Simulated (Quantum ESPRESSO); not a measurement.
# BaS (Fm-3m) in Quantum ESPRESSO: notebook

One crystal, BaS, is run at these levels: PBEsol, PBE; tasks: single point.

Everything below comes from runs of Quantum ESPRESSO 7.5. Logs are shortened: lines on timing, memory, paths and dates and some standing lists are left out, and cuts for length are marked.

### Step 1. The structure

It takes space group Fm-3m (No. 225, cubic). The conventional cell has a = 6.388 Å, b = 6.388 Å, c = 6.388 Å, α = 90.00°, β = 90.00°, γ = 90.00°. Around Ba (site symmetry m-3m) lie 6 S at 3.19 Å. Around S (site symmetry m-3m) lie 6 Ba at 3.19 Å.

### Step 2. Single point, PBEsol

pw.in reads:

```
&CONTROL
  calculation = 'scf'
  prefix = 'pwscf'
  outdir = './tmp'
  pseudo_dir = './pseudo'
  tprnfor = .true.
  tstress = .true.
  disk_io = 'low'
/
&SYSTEM
  ibrav = 0
  nat = 2
  ntyp = 2
  ecutwfc = 45
  ecutrho = 360
  nbnd = 14
  occupations = 'smearing'
  smearing = 'fd'
  degauss = 0.00367493
/
&ELECTRONS
  conv_thr = 4d-10
  electron_maxstep = 120
  mixing_beta = 0.5
/
ATOMIC_SPECIES
Ba   137.3270 ba_pbesol_v1.uspp.F.UPF
S     32.0600 s_pbesol_v1.4.uspp.F.UPF
CELL_PARAMETERS angstrom
   0.0000000000    3.1937500000    3.1937500000
   3.1937500000    0.0000000000    3.1937500000
   3.1937500000    3.1937500000    0.0000000000
ATOMIC_POSITIONS crystal
Ba     0.0000000000    0.0000000000    0.0000000000
S      0.5000000000    0.5000000000    0.5000000000
K_POINTS automatic
7 7 7 0 0 0
```

pp_density.in reads:

```
&INPUTPP
  prefix = 'pwscf'
  outdir = './tmp'
  filplot = 'density.dat'
  plot_num = 0
/
&PLOT
  nfile = 1
  filepp(1) = 'density.dat'
  iflag = 3
  output_format = 6
  fileout = 'density.cube'
/
```

pp_potential.in reads:

```
&INPUTPP
  prefix = 'pwscf'
  outdir = './tmp'
  filplot = 'potential.dat'
  plot_num = 11
/
&PLOT
  nfile = 1
  filepp(1) = 'potential.dat'
  iflag = 3
  output_format = 6
  fileout = 'potential.cube'
/
```

Potentials or basis: GBRV 1.5 PBEsol.

Started as:

```console
$ OMP_NUM_THREADS=1 mpirun -n 2 pw.x -nk 2 -in pw.in > pw.out
$ OMP_NUM_THREADS=1 mpirun -n 1 pp.x -in pp_density.in > pp_density.out
$ OMP_NUM_THREADS=1 mpirun -n 1 pp.x -in pp_potential.in > pp_potential.out
```

pw.out:

```text
This program is part of the open-source Quantum ESPRESSO suite
     for quantum simulation of materials; please cite
         "P. Giannozzi et al., J. Phys.:Condens. Matter 21 395502 (2009);
         "P. Giannozzi et al., J. Phys.:Condens. Matter 29 465901 (2017);
         "P. Giannozzi et al., J. Chem. Phys. 152 154105 (2020);
     in publications or presentations arising from this work. More details at

     Message from routine setup:
     using ibrav=0 with symmetry is DISCOURAGED, use correct ibrav instead

     K-points division:     npool     =       2
     Subspace diagonalization in iterative solution of the eigenvalue problem:
     a serial algorithm will be used

     G-vector sticks info
     --------------------
     sticks:   dense  smooth     PW     G-vecs:    dense   smooth      PW
     Sum        1801     913    265                50701    18053    2891

     Using Slab Decomposition

     bravais-lattice index     =            0
     lattice parameter (alat)  =       8.5352  a.u.
     unit-cell volume          =     439.6725 (a.u.)^3
     number of atoms/cell      =            2
     number of atomic types    =            2
     number of electrons       =        16.00
     number of Kohn-Sham states=           14
     kinetic-energy cutoff     =      45.0000  Ry
     charge density cutoff     =     360.0000  Ry
     scf convergence threshold =      4.0E-10
     mixing beta               =       0.5000
     number of iterations used =            8  plain     mixing
     Exchange-correlation= SLA  PW   PSX  PSC
                           (   1   4  10   8   0   0   0)

     celldm(1)=   8.535221  celldm(2)=   0.000000  celldm(3)=   0.000000
     celldm(4)=   0.000000  celldm(5)=   0.000000  celldm(6)=   0.000000

     crystal axes: (cart. coord. in units of alat)
               a(1) = (   0.000000   0.707107   0.707107 )
               a(2) = (   0.707107   0.000000   0.707107 )
               a(3) = (   0.707107   0.707107   0.000000 )

     reciprocal axes: (cart. coord. in units 2 pi/alat)
               b(1) = ( -0.707107  0.707107  0.707107 )
               b(2) = (  0.707107 -0.707107  0.707107 )
               b(3) = (  0.707107  0.707107 -0.707107 )

     PseudoPot. # 1 for Ba read from file:
     ba_pbesol_v1.uspp.F.UPF
     Pseudo is Ultrasoft + core correction, Zval = 10.0
     Generated by new atomic code, or converted to UPF format
     Using radial grid of  907 points,  7 beta functions with:
                l(1) =   0
                l(2) =   0
                l(3) =   1
                l(4) =   1
                l(5) =   2
                l(6) =   2
                l(7) =   3
     Q(r) pseudized with  6 coefficients,  rinner =    1.700   1.700   1.700
                                                       1.700   1.700   1.700
                                                       1.700

     PseudoPot. # 2 for S  read from file:
     s_pbesol_v1.4.uspp.F.UPF
     Pseudo is Ultrasoft + core correction, Zval =  6.0
     Generated by new atomic code, or converted to UPF format
     Using radial grid of  907 points,  6 beta functions with:
                l(1) =   0
                l(2) =   0
                l(3) =   1
                l(4) =   1
                l(5) =   2
                l(6) =   2
     Q(r) pseudized with  8 coefficients,  rinner =    1.300   1.300   1.300
                                                       1.300   1.300

     atomic species   valence    mass     pseudopotential
     Ba               10.00   137.32700     Ba( 1.00)
     S                 6.00    32.06000     S ( 1.00)

     48 Sym. Ops., with inversion, found

   Cartesian axes

     site n.     atom                  positions (alat units)
         1        Ba     tau(   1) = (   0.0000000   0.0000000   0.0000000  )
         2        S      tau(   2) = (   0.7071068   0.7071068   0.7071068  )

     number of k points=    20  Fermi-Dirac smearing, width (Ry)=  0.0037
                       cart. coord. in units 2pi/alat
        k(    1) = (   0.0000000   0.0000000   0.0000000), wk =   0.0058309
        k(    2) = (   0.1010153   0.1010153  -0.1010153), wk =   0.0466472
        k(    3) = (   0.2020305   0.2020305  -0.2020305), wk =   0.0466472
        k(    4) = (   0.3030458   0.3030458  -0.3030458), wk =   0.0466472
        k(    5) = (   0.2020305  -0.0000000   0.0000000), wk =   0.0349854
        k(    6) = (   0.3030458   0.1010153  -0.1010153), wk =   0.1399417
[... 12 lines left out ...]
        k(   19) = (  -0.1010153  -0.5050763   0.7071068), wk =   0.1399417
        k(   20) = (   0.0000000  -0.4040610   0.6060915), wk =   0.1399417

     Dense  grid:    50701 G-vectors     FFT dimensions: (  54,  54,  54)

     Smooth grid:    18053 G-vectors     FFT dimensions: (  40,  40,  40)

     Initial potential from superposition of free atoms

     starting charge      15.9861, renormalised to      16.0000

     negative rho (up, down):  9.680E-02 0.000E+00
     Starting wfcs are   17 randomized atomic wfcs

     Self-consistent Calculation

     iteration #  1     ecut=    45.00 Ry     beta= 0.50
     Davidson diagonalization with overlap
     ethr =  1.00E-02,  avg # of iterations =  3.8

     Threshold (ethr) on eigenvalues was too large:
     Diagonalizing with lowered threshold

     Davidson diagonalization with overlap
     ethr =  7.46E-04,  avg # of iterations =  1.6

     negative rho (up, down):  9.340E-02 0.000E+00

     total energy              =     -94.46383630 Ry
     estimated scf accuracy    <       0.11660445 Ry

     iteration #  2     ecut=    45.00 Ry     beta= 0.50
     Davidson diagonalization with overlap
     ethr =  7.29E-04,  avg # of iterations =  2.3
[... 51 lines left out ...]
     iteration #  8     ecut=    45.00 Ry     beta= 0.50
     Davidson diagonalization with overlap
     ethr =  3.04E-11,  avg # of iterations =  3.5

     negative rho (up, down):  8.928E-02 0.000E+00

     End of self-consistent calculation

          k = 0.0000 0.0000 0.0000 (  2229 PWs)   bands (ev):

   -20.1734  -5.2158  -5.2158  -5.2158  -4.5390   5.7634   5.7634   5.7634
     9.2378   9.6280   9.6280   9.6280  10.5774  10.5774

          k = 0.1010 0.1010-0.1010 (  2220 PWs)   bands (ev):

   -20.1649  -5.6104  -5.2234  -5.2234  -4.1279   5.2507   5.5097   5.5097
     9.5875   9.9194   9.9194  10.0150  11.1329  11.1329

          k = 0.2020 0.2020-0.2020 (  2226 PWs)   bands (ev):
[... 61 lines left out ...]
   -20.1171  -5.7668  -5.4040  -5.4040  -4.3410   5.1150   5.6362   5.6362
     7.8842  11.5365  11.6608  13.2074  13.2074  13.6192

          k =-0.0000-0.6061 0.6061 (  2253 PWs)   bands (ev):

   -20.1142  -5.6890  -5.6257  -5.3935  -4.2091   5.2679   5.3004   5.4614
     8.2490  12.1570  12.1935  12.3617  13.0040  13.2517

          k = 0.4041 0.2020 0.0000 (  2235 PWs)   bands (ev):

   -20.1323  -6.0440  -5.3888  -5.2884  -3.7014   4.3904   5.0191   5.4414
     9.0865  10.9741  11.5871  12.0623  12.3452  13.7674

          k =-0.2020-0.4041 0.6061 (  2245 PWs)   bands (ev):

   -20.1208  -6.1150  -5.4468  -5.3391  -3.6419   4.3924   4.9287   5.1932
     9.7727  10.9142  12.1496  12.3471  13.4743  14.2300

          k =-0.1010-0.5051 0.7071 (  2233 PWs)   bands (ev):

   -20.1162  -5.8455  -5.4965  -5.4623  -4.0001   4.9237   5.1748   5.4407
     8.6916  11.4953  11.9058  12.9079  13.1493  13.6420

          k = 0.0000-0.4041 0.6061 (  2238 PWs)   bands (ev):

   -20.1148  -5.8861  -5.5899  -5.4390  -3.8367   4.6426   5.2055   5.2766
     9.6106  10.4979  12.1735  12.7720  12.9826  14.6914

     the Fermi energy is     6.7856 ev

!    total energy              =     -94.49551165 Ry
     estimated scf accuracy    <          8.0E-11 Ry
     smearing contrib. (-TS)   =      -0.00000000 Ry
     internal energy E=F+TS    =     -94.49551165 Ry

     The total energy is F=E-TS. E is the sum of the following terms:
     one-electron contribution =      -5.12074224 Ry
     hartree contribution      =       9.14781772 Ry
     xc contribution           =     -36.03127873 Ry
     ewald contribution        =     -62.49130840 Ry

     convergence has been achieved in   8 iterations

     negative rho (up, down):  8.928E-02 0.000E+00

     Forces acting on atoms (cartesian axes, Ry/au):

     atom    1 type  1   force =    -0.00000000    0.00000000   -0.00000000
     atom    2 type  2   force =     0.00000000    0.00000000   -0.00000000

     Total force =     0.000000     Total SCF correction =     0.000000

     Computing stress (Cartesian axis) and pressure

     negative rho (up, down):  8.928E-02 0.000E+00
          total   stress  (Ry/bohr**3)                   (kbar)     P=       -9.10
  -0.00006188   0.00000000   0.00000000           -9.10        0.00        0.00
   0.00000000  -0.00006188  -0.00000000            0.00       -9.10       -0.00
   0.00000000  -0.00000000  -0.00006188            0.00       -0.00       -9.10

=------------------------------------------------------------------------------=
   JOB DONE.
=------------------------------------------------------------------------------=
```

Wall time 17 s (2 MPI ranks of Arm Neoverse V2, shared host); peak memory 0.44 GiB.

What came out:

```yaml
Free_energy: -1285.6769 eV
Pressure: -0.9 GPa
Band_gap_on_the_k_mesh: 2.12 eV, indirect (least direct gap 2.25 eV)
```

Levels at points of the mesh, in eV from the valence-band top:
| k point | band 6 | band 7 | band 8 | band 9 | band 10 | band 11 |
| --- | --- | --- | --- | --- | --- | --- |
| (0.00, 0.00, 0.00) | 0.00 | 0.00 | 0.00 | 3.47 | 3.86 | 3.86 |

Caveat: spin-orbit coupling is left out, which moves the levels of the heavy elements; an odd mesh through Γ misses points on the zone boundary, where band edges often lie.

(Continued in part 2 of 2.)
